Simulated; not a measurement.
# From the elastic tensor of YPd$_{3}$ at 2 GPa (stress–strain coefficients) to moduli and sound speeds

Theory: DFT PBEsol, scalar-relativistic, plane waves, PAW. Settings: 420 eV plane-wave cutoff, Γ-centred 10×10×10 mesh, Fermi-Dirac smearing of 0.15 eV. No spin polarisation.

It takes space group Pm-3m (No. 221, cubic). The conventional cell has a = 4.039 Å, b = 4.039 Å, c = 4.039 Å, α = 90.00°, β = 90.00°, γ = 90.00°. Y (site symmetry m-3m) has 12 Pd at 2.86 Å as nearest neighbours. Around Pd (site symmetry 4/mmm) lie 4 Y at 2.86 Å and 8 Pd at 2.86 Å.

In a metal, frequencies and elastic constants depend on the k mesh and the smearing, soft modes and shear constants most.

Relaxed-ion constants (GPa, on the Cartesian axes of the calculation):
```
216.1 126.3 126.3   0.0   0.0   0.0
126.3 216.1 126.3   0.0   0.0   0.0
126.3 126.3 216.1   0.0   0.0   0.0
  0.0   0.0   0.0  84.6   0.0   0.0
  0.0   0.0   0.0   0.0  84.6   0.0
  0.0   0.0   0.0   0.0   0.0  84.6
```

Density 10.283 g/cm³; 4 atoms in 65.91 Å³.

The values that follow are for a polycrystal of randomly turned grains, by Hill's mean where one number stands.

With S = C⁻¹: B_V = (C11+C22+C33+2(C12+C13+C23))/9, G_V = (C11+C22+C33−C12−C13−C23+3(C44+C55+C66))/15, 1/B_R = S11+S22+S33+2(S12+S13+S23), 15/G_R = 4(S11+S22+S33−S12−S13−S23)+3(S44+S55+S66); Hill is their mean. Then v_l = √((B+4G/3)/ρ), v_t = √(G/ρ), v_m = [(2/v_t³+1/v_l³)/3]^(−1/3) and Θ = (ħ/k_B)·v_m·(6π²n/V)^(1/3) for n atoms in the volume V; E = 9BG/(3B+G), ν = (3B−2G)/(2(3B+G)) and A^U = 5G_V/G_R + B_V/B_R − 6.

```json
{"Bulk modulus, Voigt / Reuss / Hill": "156.2 / 156.2 / 156.2 GPa", "Shear modulus, Voigt / Reuss / Hill": "68.7 / 62.5 / 65.6 GPa", "Young's modulus": "173 GPa", "Poisson ratio": "0.316", "Pugh ratio B/G": "2.38", "Universal anisotropy index": "0.50", "Longitudinal and transverse sound speeds": "4868 and 2526 m/s", "Debye temperature from the mean sound speed": "331 K"}
```

A run of the PBEsol elastic-constant calculation behind this (4 atoms in its input) took 1.8 min (wall time) on one thread of Arm Neoverse V1, with a peak memory of 0.64 GiB. The command was `dft run input.yaml --threads 1 --pin off --max-ram 3072MiB --backend cpu --events-out ev --progress --plain --runs-dir out`. The host was shared, and the program was a development build.
